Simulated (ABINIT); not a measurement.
Runs of ABINIT 10.8.3 (patched build) on SnS2 (Berndtite-2T). The structure is trigonal, space group P-3m1 (No. 164). Conventional cell: a = 3.639 Å, b = 3.639 Å, c = 5.868 Å, α = 90.00°, β = 90.00°, γ = 120.00°. Sn (site symmetry -3m) is surrounded by 6 S at 2.56 Å. Around S (site symmetry 3m) lie 3 Sn at 2.56 Å. 

| level | gap on the mesh (eV) | pressure (GPa) | largest force (eV/Å) |
| --- | --- | --- | --- |
| WC | 1.36 | 1.2 | 0.13 |
| RPBE | 1.55 | 6.1 | 0.27 |
| AM05 | 1.41 | (a) | - |
| LDA | 1.28 | -0.8 | 0.02 |
| PBEsol | 1.37 | 1.0 | 0.10 |
| BLYP | 1.44 | 8.6 | 0.52 |
| revPBE | 1.53 | 5.6 | 0.26 |
| PW91 | 1.44 | 4.1 | (b) |

Alike in all rows: task single point; potentials or basis JTH PAW PBE v2.0; no spin polarisation; cell as given; k mesh 8 × 8 × 5; cutoff (eV) 707; smearing fermi-dirac 0.05 eV.

**Question.** Estimate the missing entries.

**Answer.** (a) 1.3; (b) 0.25.

Caveats: the PAW data sets were made with another functional, which shifts forces and pressure a little; spin-orbit coupling is left out, which moves the levels of the heavy elements; an odd mesh through Γ misses points on the zone boundary, where band edges often lie; this functional lacks dispersion, which binds the layers, so the pressure and a relaxed spacing across them are unreliable (some runs).

A k mesh can miss the band edges, and the runs leave out spin-orbit coupling on Sn.

Runs at the PBE level aren't shown here.

Cost: 8 timed runs behind this (inputs of 3 atoms) took 49 to 62 s of wall time each (median 56 s), on one thread of Arm Neoverse V2. For example: LDA single point, 49 s; BLYP single point, 54 s; WC single point, 56 s; revPBE single point, 56 s; PBEsol single point, 62 s; PW91 single point, 62 s. Launch command: `abinit run.abi > log 2>&1`. This isn't a like-for-like benchmark. The hosts were shared, so the times are rough.
